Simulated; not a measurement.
Theory: DFT PBE, scalar-relativistic, plane waves, PAW.

Levels along Γ–X–S–Y–Γ–Z–U–R–T–Z | X–U | Y–T | S–R, in eV from the Fermi level, sorted by energy at each point. Points in fractions of the primitive reciprocal vectors: Γ (0.000 0.000 0.000), X (0.500 0.000 0.000), S (0.500 0.500 0.000), Y (0.000 0.500 0.000), Z (0.000 0.000 0.500), U (0.500 0.000 0.500), R (0.500 0.500 0.500), T (0.000 0.500 0.500).
| point | k (1/Å, with 2π) | band 61 | band 62 | band 63 | band 64 | band 65 | band 66 | band 67 |
| --- | --- | --- | --- | --- | --- | --- | --- | --- |
| Γ | 0.000 | -2.19 | -1.53 | -1.27 | -0.14 | 0.21 | 0.81 | 3.65 |
| - | 0.076 | -2.23 | -1.54 | -1.31 | -0.08 | 0.28 | 0.94 | 3.52 |
| - | 0.153 | -2.33 | -1.67 | -1.29 | 0.09 | 0.48 | 1.29 | 3.15 |
| - | 0.229 | -2.44 | -1.89 | -1.15 | 0.36 | 0.78 | 1.77 | 2.65 |
| - | 0.306 | -2.51 | -2.12 | -0.92 | 0.70 | 1.14 | 2.06 | 2.32 |
| - | 0.382 | -2.55 | -2.31 | -0.60 | 1.09 | 1.44 | 1.55 | 2.85 |
| - | 0.458 | -2.56 | -2.45 | -0.19 | 0.86 | 1.51 | 1.96 | 2.42 |
| X | 0.535 | -2.53 | -2.53 | 0.30 | 0.30 | 1.96 | 1.96 | 2.37 |
| - | 0.661 | -2.42 | -2.42 | 0.33 | 0.33 | 1.26 | 1.26 | 2.87 |
| - | 0.787 | -2.23 | -2.23 | 0.13 | 0.13 | 0.70 | 0.70 | 2.95 |
| - | 0.913 | -2.01 | -2.01 | -0.52 | -0.52 | 0.75 | 0.75 | 2.26 |
| - | 1.039 | -1.86 | -1.86 | -1.01 | -1.01 | 0.72 | 0.72 | 1.66 |
| - | 1.165 | -1.84 | -1.84 | -1.28 | -1.28 | 0.50 | 0.50 | 1.16 |
| - | 1.292 | -1.91 | -1.91 | -1.50 | -1.50 | 0.34 | 0.34 | 0.69 |
| S | 1.418 | -1.78 | -1.78 | -1.78 | -1.78 | 0.40 | 0.40 | 0.40 |
| - | 1.494 | -1.82 | -1.82 | -1.72 | -1.72 | 0.29 | 0.29 | 0.53 |
| - | 1.571 | -1.86 | -1.86 | -1.63 | -1.63 | 0.16 | 0.16 | 0.68 |
| - | 1.647 | -1.91 | -1.91 | -1.51 | -1.51 | -0.01 | -0.01 | 0.86 |
| - | 1.723 | -1.96 | -1.96 | -1.36 | -1.36 | -0.23 | -0.23 | 1.08 |
| - | 1.800 | -2.00 | -2.00 | -1.24 | -1.24 | -0.47 | -0.47 | 1.33 |
| - | 1.876 | -2.04 | -2.04 | -1.18 | -1.18 | -0.67 | -0.67 | 1.57 |
| Y | 1.953 | -2.05 | -2.05 | -1.17 | -1.17 | -0.74 | -0.74 | 1.70 |
| - | 2.079 | -2.36 | -1.56 | -1.14 | -0.92 | -0.61 | -0.40 | 1.44 |
| - | 2.205 | -2.31 | -1.17 | -1.05 | -0.71 | -0.19 | 0.27 | 1.08 |
| - | 2.331 | -2.20 | -1.31 | -0.77 | -0.61 | 0.28 | 0.77 | 1.06 |
| - | 2.457 | -1.97 | -1.41 | -0.98 | -0.79 | 0.73 | 1.09 | 1.14 |
| - | 2.583 | -1.48 | -1.43 | -1.42 | -1.03 | 0.83 | 0.88 | 1.89 |
| - | 2.709 | -1.90 | -1.51 | -1.21 | -0.70 | 0.57 | 0.82 | 2.87 |
| Γ | 2.836 | -2.19 | -1.53 | -1.27 | -0.14 | 0.21 | 0.81 | 3.65 |
| - | 2.906 | -2.13 | -1.54 | -1.30 | -0.09 | 0.27 | 0.83 | 3.57 |
| - | 2.977 | -1.99 | -1.64 | -1.32 | 0.07 | 0.44 | 0.89 | 3.31 |
| - | 3.048 | -1.86 | -1.81 | -1.28 | 0.30 | 0.69 | 0.89 | 3.02 |
| - | 3.118 | -2.03 | -1.77 | -1.18 | 0.59 | 0.73 | 0.97 | 2.70 |
| - | 3.189 | -2.11 | -1.73 | -1.02 | 0.41 | 0.92 | 1.30 | 2.35 |
| - | 3.260 | -1.95 | -1.75 | -0.77 | -0.01 | 1.27 | 1.65 | 2.00 |
| Z | 3.331 | -1.82 | -1.82 | -0.42 | -0.42 | 1.63 | 1.63 | 2.03 |
| - | 3.407 | -1.78 | -1.78 | -0.44 | -0.44 | 1.67 | 1.67 | 2.02 |
| - | 3.483 | -1.65 | -1.65 | -0.46 | -0.46 | 1.77 | 1.77 | 1.99 |
| - | 3.560 | -1.50 | -1.50 | -0.44 | -0.44 | 1.94 | 1.94 | 1.95 |
| - | 3.636 | -1.42 | -1.42 | -0.29 | -0.29 | 1.93 | 1.93 | 2.17 |
| - | 3.713 | -1.42 | -1.42 | -0.01 | -0.01 | 1.93 | 1.93 | 2.44 |
| - | 3.789 | -1.45 | -1.45 | 0.29 | 0.29 | 1.96 | 1.96 | 2.72 |
| U | 3.865 | -1.47 | -1.47 | 0.42 | 0.42 | 2.01 | 2.01 | 2.56 |
| - | 3.991 | -1.35 | -1.35 | 0.49 | 0.49 | 1.55 | 1.55 | 2.27 |
| - | 4.118 | -1.08 | -1.08 | 0.68 | 0.68 | 0.78 | 0.78 | 1.49 |
| - | 4.244 | -0.93 | -0.93 | 0.26 | 0.26 | 0.46 | 0.46 | 1.06 |
| - | 4.370 | -1.27 | -1.27 | -0.44 | -0.44 | 0.46 | 0.46 | 1.44 |
| - | 4.496 | -1.74 | -1.74 | -1.24 | -1.24 | 1.00 | 1.00 | 1.88 |
| - | 4.622 | -2.08 | -2.08 | -1.84 | -1.84 | 1.64 | 1.64 | 2.34 |
| R | 4.748 | -2.15 | -2.15 | -2.15 | -2.15 | 2.27 | 2.27 | 2.27 |
| - | 4.825 | -2.17 | -2.17 | -2.14 | -2.14 | 2.10 | 2.10 | 2.11 |
| - | 4.901 | -2.21 | -2.21 | -2.12 | -2.12 | 1.78 | 1.78 | 1.79 |
| - | 4.978 | -2.23 | -2.23 | -2.11 | -2.11 | 1.43 | 1.43 | 1.45 |
| - | 5.054 | -2.24 | -2.24 | -2.09 | -2.09 | 1.09 | 1.09 | 1.10 |
| - | 5.130 | -2.20 | -2.20 | -2.04 | -2.04 | 0.74 | 0.74 | 0.83 |
| - | 5.207 | -2.10 | -2.10 | -1.99 | -1.99 | 0.47 | 0.47 | 0.64 |
| T | 5.283 | -2.05 | -2.05 | -1.97 | -1.97 | 0.37 | 0.37 | 0.57 |
| - | 5.409 | -1.97 | -1.97 | -1.70 | -1.70 | 0.49 | 0.49 | 0.62 |
| - | 5.535 | -1.79 | -1.79 | -1.38 | -1.38 | 0.53 | 0.53 | 1.01 |
| - | 5.662 | -1.66 | -1.66 | -1.06 | -1.06 | 0.41 | 0.41 | 1.68 |
| - | 5.788 | -1.63 | -1.63 | -0.68 | -0.68 | 0.27 | 0.27 | 2.46 |
| - | 5.914 | -1.69 | -1.69 | -0.39 | -0.39 | 0.42 | 0.42 | 2.88 |
| - | 6.040 | -1.78 | -1.78 | -0.40 | -0.40 | 1.05 | 1.05 | 2.49 |
| Z | 6.166 | -1.82 | -1.82 | -0.42 | -0.42 | 1.63 | 1.63 | 2.03 |
| X | 6.166 | -2.53 | -2.53 | 0.30 | 0.30 | 1.96 | 1.96 | 2.37 |
| - | 6.237 | -2.51 | -2.51 | 0.32 | 0.32 | 1.99 | 1.99 | 2.31 |
| - | 6.308 | -2.45 | -2.45 | 0.37 | 0.37 | 2.08 | 2.08 | 2.17 |
| - | 6.378 | -2.28 | -2.28 | 0.44 | 0.44 | 2.00 | 2.00 | 2.22 |
| - | 6.449 | -2.02 | -2.02 | 0.49 | 0.49 | 1.87 | 1.87 | 2.40 |
| - | 6.520 | -1.76 | -1.76 | 0.49 | 0.49 | 1.84 | 1.84 | 2.60 |
| - | 6.590 | -1.55 | -1.55 | 0.45 | 0.45 | 1.92 | 1.92 | 2.73 |
| U | 6.661 | -1.47 | -1.47 | 0.42 | 0.42 | 2.01 | 2.01 | 2.56 |
| Y | 6.661 | -2.05 | -2.05 | -1.17 | -1.17 | -0.74 | -0.74 | 1.70 |
| - | 6.732 | -2.00 | -2.00 | -1.21 | -1.21 | -0.73 | -0.73 | 1.60 |
| - | 6.803 | -1.93 | -1.93 | -1.31 | -1.31 | -0.68 | -0.68 | 1.41 |
| - | 6.873 | -1.92 | -1.92 | -1.45 | -1.45 | -0.55 | -0.55 | 1.22 |
| - | 6.944 | -1.97 | -1.97 | -1.62 | -1.62 | -0.33 | -0.33 | 1.05 |
| - | 7.015 | -2.04 | -2.04 | -1.78 | -1.78 | -0.07 | -0.07 | 0.88 |
| - | 7.085 | -2.07 | -2.07 | -1.91 | -1.91 | 0.20 | 0.20 | 0.71 |
| T | 7.156 | -2.05 | -2.05 | -1.97 | -1.97 | 0.37 | 0.37 | 0.57 |
| S | 7.156 | -1.78 | -1.78 | -1.78 | -1.78 | 0.40 | 0.40 | 0.40 |
| - | 7.227 | -1.81 | -1.81 | -1.81 | -1.81 | 0.47 | 0.47 | 0.47 |
| - | 7.298 | -1.89 | -1.89 | -1.89 | -1.89 | 0.67 | 0.67 | 0.67 |
| - | 7.368 | -1.98 | -1.98 | -1.98 | -1.98 | 0.96 | 0.96 | 0.96 |
| - | 7.439 | -2.06 | -2.06 | -2.06 | -2.06 | 1.31 | 1.31 | 1.31 |
| - | 7.510 | -2.12 | -2.12 | -2.12 | -2.12 | 1.70 | 1.70 | 1.70 |
| - | 7.580 | -2.14 | -2.14 | -2.14 | -2.14 | 2.07 | 2.07 | 2.07 |
| R | 7.651 | -2.15 | -2.15 | -2.15 | -2.15 | 2.27 | 2.27 | 2.27 |

The cell has space group Pnma, 8 atoms and 128 electrons in the valence of the PAW potentials, and holds 2 elements, among them Pd; it is relaxed at this level.

Cutoff 420 eV, k mesh 6×10×6. No spin polarisation.

Q: Which material gives these bands?

A: GePd, conventional cell a = 5.874 Å, b = 3.558 Å, c = 6.346 Å, α = 90.00°, β = 90.00°, γ = 90.00°. Other compounds weren't ruled out.

It was relaxed from a cell as deposited in COD.

Wall time of the runs with 8 atoms in the input, where recorded: PBE single point, 4.5 min; PBE cell relaxation, 4.5 min. They ran on one thread of Intel Xeon Platinum 8259CL (Skylake/Cascade Lake). Launch command: `dft run input.yaml --threads 1 --pin off --max-ram 2560MiB --backend cpu --events-out ev --progress --plain --runs-dir out`. This isn't a like-for-like benchmark. The hosts were shared with other jobs. The program was a development build.
